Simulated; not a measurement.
**What spin–orbit coupling does to the bands of ZnPt**

```yaml
crystal:
  lattice:
    - [2.86400, 0.00000, 0.00000]
    - [0.00000, 2.86400, 0.00000]
    - [0.00000, 0.00000, 3.51000]
  atoms:
    - { symbol: Zn, position: [0.50000, 0.50000, 0.50000] }
    - { symbol: Pt, position: [0.00000, 0.00000, 0.00000] }
```

Atom numbers follow the list: Zn1, Pt2.

The cell is COD entry 1522602, as deposited and not checked against the literature; nothing was relaxed.

All numbers are computed: DFT, PBE, all-electron LAPW, scalar-relativistic; DFT, PBE, all-electron LAPW, Dirac equation with spin-orbit coupling.

Sampling and basis: a Γ-centred 11×11×9 k mesh, Fermi–Dirac smearing of 0.05 eV, basis error target 0.25 meV/atom, no spin polarisation.

Levels between -4 and 3 eV, each run counted from its own valence-band top where it has a gap, else its Fermi level. Scalar levels are listed once for both spins; with the coupling every spinor state is counted. Levels near the edges of the range can cross them.

(1) At M (0.500, 0.500, 0.000) the scalar-relativistic levels are -2.53, -2.50 (×2), -0.32 (×2), 0.23. What are they with spin–orbit coupling?

(2) At X (0.000, 0.500, 0.000) the scalar-relativistic levels are -2.58, -1.55, 1.22. What are they with spin–orbit coupling?

Answers

(1) -3.20 (×2), -2.40 (×2), -2.19 (×2), -0.77 (×2), -0.11 (×2), 0.22 (×2).

(2) -2.65 (×2), -1.47 (×2), 1.23 (×2).

Cost: of two timed runs behind this (inputs of 2 atoms), the shorter took 74 s of wall time and the longer 12 min, on one thread of Arm Neoverse V1 (where recorded). Launch command: `dft run input.yaml --threads 1 --pin off --max-ram 2048MiB --backend cpu --events-out ev --progress --plain --runs-dir out`. Some hosts were shared with other jobs. The program was a development build.
